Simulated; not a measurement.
# Ni (Fm-3m): a series of runs, part 3 of 4

## Step 4: Elastic constants, PBE+D4, collinear spin, ferromagnetic start, moments held on the sites

Input file input.yaml:

```yaml
crystal:
  lattice: { a: 2.4572992075, b: 2.4572992075, c: 2.4572992075, alpha: 60.0, beta: 60.0, gamma: 60.0 }
  atoms:
    - { symbol: Ni, position: [0.0, 0.0, 0.0], spin: 1.0 }
kpoints:
  mp_grid: { grid: [10, 10, 10] }
scf:
  occupations: { method: fermi_dirac, width: 0.15 }
hamiltonian:
  xc: pbe
  dispersion: d4
  pseudopotentials:
    kind: all_electron
    lapw: { basis_error: 0.002 }
    relativity: none
magnetization:
  spin_polarized: true
  spin_locking: { lock_spins: true }
output:
  forces: true
  stress: true
elastic:
  mode: relaxed_ion
  stencil: two_point
```

Potentials or basis: all-electron LAPW, non-relativistic.

On the command line:

```
> dft run input.yaml --threads 2 --pin off --max-ram 5120MiB --backend cpu --events-out ev --progress --plain --runs-dir out
```

It took 1.9 min on 2 threads of Intel Xeon Platinum 8488C (Sapphire Rapids), shared host; peak memory 0.54 GiB.

The run converged. Its results:

| Property | Result |
| --- | --- |
| Free energy | -41042.0233 eV |
| Band gap on the k mesh | none (metal or under the smearing width) |
| Net moment | 0.94 μB per cell |
| Absolute moment | 1.08 μB per cell |
| Site moments | Ni +1.00 μB |
| Voigt bulk modulus | 247 GPa |

Levels at points of the mesh, in eV from the Fermi level:
Spin up:
```csv
k point,band 7,band 8,band 9,band 10,band 11,band 12,band 13,band 14
"(0.00, 0.00, 0.00)",-3.92,-3.92,-2.74,-2.74,23.18,27.34,27.34,27.34
"(0.00, 0.00, -0.50)",-3.90,-2.05,-2.05,-1.03,5.05,21.73,24.46,24.46
"(0.00, -0.50, -0.50)",-2.01,-1.91,-1.91,1.77,8.71,14.40,14.40,19.07
```
Spin down:
| k point | band 6 | band 7 | band 8 | band 9 | band 10 | band 11 |
| --- | --- | --- | --- | --- | --- | --- |
| (0.00, 0.00, 0.00) | -1.68 | -1.68 | -1.68 | -0.57 | -0.57 | 23.33 |
| (0.00, 0.00, -0.50) | -1.80 | -1.80 | -0.62 | 0.31 | 0.31 | 6.58 |
| (0.00, -0.50, -0.50) | -3.75 | 0.22 | 0.55 | 0.55 | 2.28 | 9.90 |

Elastic tensor in Voigt notation (GPa, in the Cartesian axes of the cell as first typed):
```
416 177 149  39   0   0
177 416 149 -39   0   0
149 149 443   0   0   0
 39 -39   0  92   0   0
  0   0   0   0  92  39
  0   0   0   0  39 119
```

Caveat: the cell is more than 3 GPa from zero pressure, which shifts response properties; each atom's moment is held at its typed value, so this isn't a free magnetic state; the k mesh is thin for a metal, which can move the energy by tens of meV per atom; elastic constants of metals need much finer meshes, so these are rough; pairwise dispersion overbinds metals, which lowers pressure and volume.

## Step 5: Optical spectrum, B88-PBE, collinear spin, ferromagnetic start, moments held on the sites (cell squeezed)

Input file input.yaml:

```yaml
crystal:
  lattice: { a: 3.42817868, b: 3.42817868, c: 3.42817868, alpha: 90.0, beta: 90.0, gamma: 90.0 }
  space_group: 225
  setting: { hermann_mauguin: Fm-3m }
  reduce_to_primitive: true
  atoms:
    - { symbol: Ni, position: [0.0, 0.0, 0.0], spin: 1.0 }
kpoints:
  mp_grid: { grid: [13, 13, 13] }
scf:
  occupations: { method: tetrahedron }
hamiltonian:
  xc: { exchange: b88, correlation: pbe }
  pseudopotentials:
    kind: all_electron
    lapw: { basis_error: 0.002, muffin_tin_radii: { Ni: 1.176 } }
magnetization:
  spin_polarized: true
  spin_locking: { lock_spins: true }
output:
  eigenvalues: true
  optics:
    e_range: [0, 14]
    de: 0.1
    sigma: 0.15
    nscf_kmesh: { grid: [19, 19, 19] }
```

Potentials or basis: all-electron LAPW, scalar-relativistic.

On the command line:

```
> dft run input.yaml --threads 2 --pin off --max-ram 5120MiB --backend cpu --events-out ev --progress --plain --runs-dir out
```

Standard output:

```text
Warning: RAYON_NUM_THREADS=2 ignored (pool sized by the plan → 2); use --threads N
crystal.space_group: 225 is read as Fm-3m: the typed cell holds Ni4 (Ni 4a). Least distances (Å): Ni–Ni 2.424
LAPW: plane waves up to 9.279 Å⁻¹, error target 2.0e-3 eV per atom; small_component_spin mean_spin; Ni in spheres of 1.176 Å, 18 of its electrons in bands, Dirac shells [] (how accurate: hamiltonian.pseudopotentials.lapw.basis_error, Limitations)
Engine: dft, x86_64-unknown-linux-gnu
Pseudopotentials: kind: all_electron
Pseudopotential: Ni, LAPW, valence charge 18, lapw/all_electron/scalar/gaussian/Ni, Koelling and Harmon's equation, gaussian nucleus
Functional definition: unnamed
  exchange = b88_x
  correlation = pbe_c
davidson cushion auto → on  (no smearing: the cushion is to keep the highest requested band from converging to the state above it; pin scf.eigensolver.cushion to override)
Crystal: 1 atoms, lattice volume = 10.072 Å³
Basis set: ecut = 328.0339864337826 eV, 137 PW (Γ), exchange–correlation at level 2
Bands: 14, of which v1, the nominal top of the filled ones, is band 9 counted from 1 (8 counted from 0)
Symmetry: 48 space group operations
Space group: Fm-3m (ITA 225), of the structure as read, at distance tolerance 2.2e-5 Å
Magnetic group: BNS 225.116 (UNI 1618), of the structure as read, at distance tolerance 2.2e-5 Å
k-points: 84 of 2197
Non-local potential: Ni, projectors of the file, none
Initial density: superposition of atomic densities (chi_scale 0.1, normalization cell)
Starting moments: Σ|m| = 1 μB on 1 of 1 site
Initial wavefunctions: plane waves of lowest kinetic energy (no species holds an atomic orbital)
Functional: x = b88, c = pbe(β = 0.06672455060314922)
iter 1 solved again at ethr=1.16e-5 eV; its pass at ethr=1.00e-1 eV (dr2=2.09e-3 eV) is discarded
SCF iter   1: F=-41390.989205 eV  HF=-41390.972531 eV  |F-HF|=1.67e-2  |Δ(HF+E_count)|=         —  Δρ=1.52e-2 (↑1.45e-2 ↓1.52e-2)  dr2=2.08e-3  dr2_m=1.97e-2  M=0.716 μB ∫|m|=0.774 μB  β_m=0.30  ethr=1.16e-5  ⟨swp⟩=3.8  Hψ=18884  notcnv=0
preconditioner: auto → none  [metal: no gap  n_scr=0 (ndim 8)  ℏωp=37.0 eV  f_vac=0.000]
SCF iter   2: F=-41390.983594 eV  HF=-41390.975409 eV  |F-HF|=8.18e-3  |Δ(HF+E_count)|=   2.88e-3  Δρ=7.61e-3 (↑7.46e-3 ↓7.61e-3)  dr2=7.20e-4  dr2_m=4.97e-3  M=0.768 μB ∫|m|=0.840 μB  β_m=0.37  ethr=1.15e-5  ⟨swp⟩=2.3  Hψ=7011  notcnv=0
SCF iter   3: F=-41390.993307 eV  HF=-41390.990414 eV  |F-HF|=2.89e-3  |Δ(HF+E_count)|=   1.50e-2  Δρ=3.09e-3 (↑3.09e-3 ↓3.03e-3)  dr2=2.26e-4  dr2_m=7.91e-4  M=0.791 μB ∫|m|=0.882 μB  β_m=0.56  ethr=4.00e-6  ⟨swp⟩=3.0  Hψ=7689  notcnv=0
SCF iter   4: F=-41390.994695 eV  HF=-41390.999022 eV  |F-HF|=4.33e-3  |Δ(HF+E_count)|=         —  Δρ=2.61e-3 (↑6.38e-4 ↓2.61e-3)  dr2=1.99e-4  dr2_m=2.14e-4  M=0.807 μB ∫|m|=0.914 μB  β_m=0.56  ethr=1.25e-6  ⟨swp⟩=3.0  Hψ=8145  notcnv=0
the basis was enlarged: its passes take 376.3 KiB over the memory plan, 2 of 2 planned eigensolver slots
iter 5 solved again at ethr=1.28e-8 eV; its pass at ethr=1.11e-6 eV (dr2=2.31e-6 eV) is discarded
[... 25 lines left out ...]
SCF iter  26: F=-41390.936980 eV  HF=-41390.936980 eV  |F-HF|=2.91e-11  |Δ(HF+E_count)|=   2.56e-7  Δρ=2.54e-8 (↑2.28e-8 ↓2.54e-8)  dr2=3.46e-16  dr2_m=5.35e-14  M=0.931 μB ∫|m|=1.085 μB  ethr=1.00e-12  ⟨swp⟩=2.0  Hψ=6932  notcnv=0
SCF 1 converged in 26 iterations: F = -41390.936980 eV  dr2 = 3.46e-16
NSCF: frozen V_eff on 220 k-points
the basis was enlarged: its passes take 24.4 MiB over the memory plan, 2 of 2 planned eigensolver slots
this state was not tested for a lower state beside it, because a magnetisation constraint still acts at the end of the SCF (magnetization_constraint; see scf.lower_state_search)
SCF converged after 26 iterations
Magnetization: 0.9307 μB (9.4654 up, 8.5346 down)
Absolute magnetization: 1.0849 μB (∫|ρ↑−ρ↓|)
Spin contamination: 0.0193 ħ² per cell (⟨S²⟩ above its minimum at these occupations)
Per-site moments (μB) at R_I (Å): [(0.9969697466925682, 0.9999364615956982)]
--- Magnetisation constraints (ε_frz = 1.0e-4 eV) ---
  site  kind      target   achieved (μB)  |Δ|max (μB)  g (eV/μB)  λ_eff  esc  ok   flags
  0     per_site  +1.0000  +0.9970        3.03e-3      -5.75e-1   1.000  0    yes
Free energy (F): -41390.936980 eV
Harris-Foulkes:  -41390.936980 eV  (|F-HF|=2.91e-11)
Internal energy: -41390.936907 eV  (E = F + TS)
E sigma→0 (E₀):  -41390.936980 eV
Entropy (-TS):   -0.000073 eV (-0.073 meV/atom)
Fermi energy:    20.588349 eV
--- Per-component energies (eV) ---
  E_band       = -255.978558
  E_kinetic    = 42058.020544
  E_xc         = -1739.983644
  E_constr_dc  = -0.573547  (∫m·b dr)
  E_electrostatic = -81708.973807  (all electrons and nuclei)
  E_smearing   = -0.000073  (= −TS)
  E_closure    = 0.000000  (closes the sum)
  E_penalty    = 0.001734  (constraint; not in F)
  E_atoms      = -41384.061134  (free atoms, spherical and without spin; not in F)
  Σ components = -41390.936980   (vs F -41390.936980, Δ=0.00e0)
  Basis errors (estimates in eV, not in F): energy 6.1e-4 per atom: plane waves 4.6e-4 (2.4e-4 summed), levels above the bands 0.0e0, relativity 5.6e-8, radial functions 1.5e-4, core shells 2.1e-9; eigenvalues (radial functions only) 3.9e-6; not estimated: angular momenta, meshes, grids; target (lapw.basis_error) 2.0e-3; muffin-tin radii Ni 1.176 Å
--- Band table (eV; the first three rows and the last of 168) ---
  k-point 0 ↑: bands = ["-84.6273", "-44.8655", "-44.8655", "-44.8655", "10.1739", "16.5664", "16.5664", "16.5664", "17.8799", "17.8799", "44.1074", "48.4549", "48.4549", "48.4549"]
  k-point 1 ↑: bands = ["-84.6247", "-44.8819", "-44.8679", "-44.8679", "10.4186", "16.5046", "16.6219", "16.6219", "17.8571", "17.8571", "43.2766", "46.1315", "47.9040", "47.9040"]
  k-point 2 ↑: bands = ["-84.6172", "-44.9272", "-44.8743", "-44.8743", "11.1268", "16.3595", "16.7477", "16.7477", "17.8279", "17.8279", "39.8635", "45.1189", "47.0514", "47.0514"]
  k-point 83 ↓: bands = ["-82.1491", "-42.6940", "-42.6688", "-42.5922", "16.7371", "17.6389", "17.9717", "19.8199", "21.1217", "27.4265", "29.4841", "31.6141", "32.9115", "50.6892"]
```

It took 42 s on 2 threads of Intel Xeon Platinum 8488C (Sapphire Rapids), shared host; peak memory 0.47 GiB.

Results:

```yaml
Free_energy: -41390.9370 eV
Band_gap_on_the_k_mesh: none (metal or under the smearing width)
Net_moment: 0.93 μB per cell
Absolute_moment: 1.08 μB per cell
Site_moments: Ni +1.00 μB
```

Dielectric function (mean over the directions given):
```csv
energy (eV),real part,imaginary part
0.30,-98.50,101.33
0.70,-5.01,38.38
1.20,-4.03,24.69
1.70,5.52,15.96
2.10,2.42,19.45
2.60,-4.28,13.15
3.10,-3.22,9.32
3.60,-1.11,7.75
4.00,-1.69,4.34
4.50,0.03,3.81
5.00,0.19,3.67
5.40,2.11,3.48
5.90,3.16,6.45
6.40,-0.91,7.21
6.90,-0.50,3.60
7.30,-0.65,2.57
7.80,0.03,2.69
8.30,0.48,3.65
8.80,1.18,3.06
9.20,0.82,2.89
9.70,0.93,2.26
10.20,0.49,2.20
10.60,0.55,2.20
11.10,0.74,2.27
11.60,0.68,1.71
12.10,0.81,1.90
12.50,0.96,1.85
13.00,1.03,1.68
13.50,1.09,1.79
14.00,0.80,1.63
```

Caveat: local fields are left out; each atom's moment is held at its typed value, so this isn't a free magnetic state; spectra need much finer meshes, so this one isn't converged; independent-particle spectra lack excitons; the intraband (Drude) part of a metal's response may be missing.

[end of part 3 of 4]
